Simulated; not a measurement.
Wanted: the native input for a run.

| Quantity | Value |
| --- | --- |
| Task | single point |
| Functional | PBEsol |
| Potentials or basis | all-electron LAPW, scalar-relativistic |
| Cutoff | 323 eV (chosen from the basis error) |
| Basis error allowed | 0.001 eV/atom |
| k mesh | 9 × 9 × 5 |
| Occupations | fermi-dirac, width 0.05 eV |
| Spin | collinear spin, ferromagnetic start |
| Starting moments | [3.0, 3.0, 3.0, 0.0] μB |

Crystal: Fe3Si.

```
Fe Si
1.0
     2.83564    0.00000    0.00000
     0.00000    2.83564    0.00000
     0.00000    0.00000    5.50704
Fe Si
3 1
Cartesian
  1.3627 1.3970 1.2893
  -0.0083 -0.0285 2.7263
  1.3738 1.4551 4.2001
  0.0060 0.0173 0.0198
```

The cell comes from a database or a generator and needn't be the stable form of this composition.

The cell isn't the ideal one: atoms moved at random, drawn with an rms of 0.05 Å.

The input as run:

input.yaml

```yaml
crystal:
  lattice:
    - [2.835638, 0.0, 0.0]
    - [0.0, 2.835638, 0.0]
    - [0.0, 0.0, 5.507041]
  atoms:
    - { symbol: Fe, position: [0.480567, 0.492675, 0.234111], spin: 3.0 }
    - { symbol: Fe, position: [-0.002925, -0.010038, 0.495059], spin: 3.0 }
    - { symbol: Fe, position: [0.484484, 0.51316, 0.762674], spin: 3.0 }
    - { symbol: Si, position: [0.002113, 0.006111, 0.0036] }
kpoints:
  mp_grid: { grid: [9, 9, 5] }
scf:
  occupations: { method: fermi_dirac, width: 0.05 }
hamiltonian:
  xc: pbesol
  pseudopotentials: { kind: all_electron, lapw: { basis_error: 0.001 } }
magnetization:
  spin_polarized: true
output:
  forces: true
  stress: true
  eigenvalues: true
  populations: true
```

Potentials or basis: all-electron LAPW, scalar-relativistic.

Command:

```sh
$ dft run input.yaml --threads 4 --pin off --max-ram 12288MiB --backend cpu --events-out ev --progress --plain --runs-dir out
```

It gave:

- Pressure: -7.6 GPa
- Largest force: 0.889 eV/Å
- Band gap on the k mesh: none (metal or under the smearing width)
- Net moment: 5.03 μB per cell
- Absolute moment: 5.44 μB per cell
- Site moments: Fe +1.23, +2.70, +1.28; Si -0.06 μB

It took 2.8 min on 4 threads of Arm Neoverse V2, with other jobs on the host, peak memory 1.9 GiB.
